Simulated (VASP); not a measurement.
## PtSe2: relaxation of cell and atoms with LDA

The system is PtSe2, a slab with vacuum.

```
Se Pt
1.0
     3.70933    0.00000    0.00000
    -1.85466    3.21237    0.00000
     0.00000    0.00000   25.59300
Se Pt
4 2
Direct
  0.66667 0.33333 0.35507
  0.33333 0.66667 0.45480
  0.66667 0.33333 0.54520
  0.33333 0.66667 0.64493
  0.00000 0.00000 0.40538
  0.00000 0.00000 0.59462
```

```
Program                : VASP 6.6.1
Task                   : relaxation of cell and atoms
Functional             : LDA
Potentials or basis    : VASP PAW LDA potentials, release 64 (Se, Pt)
Cutoff                 : 600 eV
k mesh                 : 9 × 9 × 1
Occupations            : gaussian, width 0.03 eV
Spin                   : no spin polarisation
Further INCAR settings : ALGO = Normal; EDIFF = 1e-07; IBRION = 2; EDIFFG = -0.005; NSW = 90; ISIF = 3
```

The relaxed volume is 50.84 Å³/atom. The relaxed cell is a = 3.710 Å, b = 3.710 Å, c = 25.593 Å, α = 90.00°, β = 90.00°, γ = 120.00° and the space group after relaxing (to 0.05 Å) is P-3m1 (No. 164). The energy gained by relaxing is 0.0 meV/atom and the ionic steps are 3. The largest force after relaxing is 0.003 eV/Å and the band gap on the k mesh is 0.28 eV, indirect (least direct gap 0.73 eV).

Forces on the atoms (eV/Å):
```
Se   0.000  0.000  0.001
Se   0.000  0.000  0.000
Se   0.000  0.000  0.000
Se   0.000  0.000 -0.001
Pt   0.000  0.000  0.003
Pt   0.000  0.000 -0.003
```

Final structure:
```
Se Pt
1.0
     3.70977    0.00000    0.00000
    -1.85489    3.21276    0.00000
     0.00000    0.00000   25.59300
Se Pt
4 2
Direct
  0.66667 0.33333 0.35506
  0.33333 0.66667 0.45480
  0.66667 0.33333 0.54520
  0.33333 0.66667 0.64494
  0.00000 0.00000 0.40539
  0.00000 0.00000 0.59461
```

Levels at points of the mesh, in eV from the valence-band top:
```
           k point  band 18  band 19  band 20  band 21  band 22  band 23  band 24  band 25  band 26
(0.00, 0.00, 0.00)    -1.35    -1.35    -1.00    -1.00    -0.28     1.69     1.69     2.27     2.27
```

Run time: 4.2 min on 1 thread of Intel(R) Xeon(R) 6975P-C (Granite Rapids), on a shared host, peak memory 0.42 GiB.

Caveat: spin-orbit coupling is left out, which moves the levels of the heavy elements. Expect the measured gap to be larger: semilocal functionals such as LDA lack the derivative discontinuity.
